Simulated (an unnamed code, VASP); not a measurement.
## NbC (Niobocarbide): VASP beside the unnamed code

run.py

```python
from ase import Atoms
from ase.calculators.vasp import Vasp
from ase.dft.bandgap import bandgap

atoms = Atoms(
    ['Nb', 'C'],
    cell=[[0.0, 2.23455, 2.23455], [2.23455, 0.0, 2.23455], [2.23455, 2.23455, 0.0]],
    scaled_positions=[[0.0, 0.0, 0.0], [0.5, 0.5, 0.5]],
    pbc=True,
)
calc = Vasp(
    directory='calc',
    xc='pbesol',
    pp='PBE',
    setups='gw',
    prec='Accurate',
    encut=550,
    ediff=1e-06,
    ismear=0,
    sigma=0.05,
    lreal=False,
    lasph=True,
    nelm=100,
    algo='Normal',
    isif=2,
    lwave=False,
    lcharg=False,
    kpts=[10, 10, 10],
    gamma=True,
    nbands=16,
)
atoms.calc = calc

print('energy (eV):', atoms.get_potential_energy())
print('free energy (eV):', atoms.get_potential_energy(force_consistent=True))
print('forces (eV/A):')
print(atoms.get_forces())
print('stress (eV/A^3, Voigt):', atoms.get_stress())
print('Fermi level (eV):', calc.get_fermi_level())
gap, top, bottom = bandgap(calc)
print('band gap (eV):', gap, 'from (spin, k, band)', top, 'to', bottom)
```

File input.yaml:

```yaml
crystal:
  lattice:
    - [0.0, 2.23455, 2.23455]
    - [2.23455, 0.0, 2.23455]
    - [2.23455, 2.23455, 0.0]
  atoms:
    - { symbol: Nb, position: [0.0, 0.0, 0.0] }
    - { symbol: C, position: [0.5, 0.5, 0.5] }
hamiltonian:
  xc: pbesol
  pseudopotentials: { kind: paw }
kpoints:
  mp_grid: { grid: [10, 10, 10] }
scf:
  occupations: { method: gaussian, width: 0.05 }
output:
  forces: true
  stress: true
  eigenvalues: true
```

Alike in both runs: task single point; functional PBEsol; k mesh 10 × 10 × 10; occupations gaussian, width 0.05 eV; no spin polarisation.

|  | VASP | unnamed code |
| --- | --- | --- |
| version | VASP 6.6.1 | unnamed code |
| potentials or method | VASP PAW PBE potentials, release 64 (Nb_sv_GW, C_GW) | unnamed-code PAW |
| plane-wave cutoff (eV) | 550 | 420 |
| valence electrons in the cell | 17 | 17 |

```tsv
	VASP	unnamed code	unnamed code less VASP
gap on the k mesh at the Fermi level (eV)	none	none	-
pressure (GPa)	-4.9	-4.1	+0.77
```

A gap of «none» marks a metal or a gap that the smearing closes.

Caveats: the PAW data sets were made with another functional, which shifts forces and pressure a little (VASP); the PAW data sets come from PBE, with cores solved anew for the run's functional, which leaves a small shift of forces and pressure (unnamed code).

Run times:

|  | VASP | unnamed code |
| --- | --- | --- |
| wall time | not given | 0.61 s |
| run on | 1 core | 2 threads |
| processor | Intel Xeon Platinum 8259CL (Skylake/Cascade Lake) | Intel Xeon Platinum 8488C (Sapphire Rapids) |
| launch command | `python run.py` | `dft run input.yaml --threads 2 --pin off --max-ram 5632MiB --backend cpu --events-out ev --progress --plain --runs-dir out` |

Each run was timed once on a host shared with other jobs, which can slow it. A run may also have computed things that aren't shown. The unnamed code was a development build. These times show the scale of the cost.
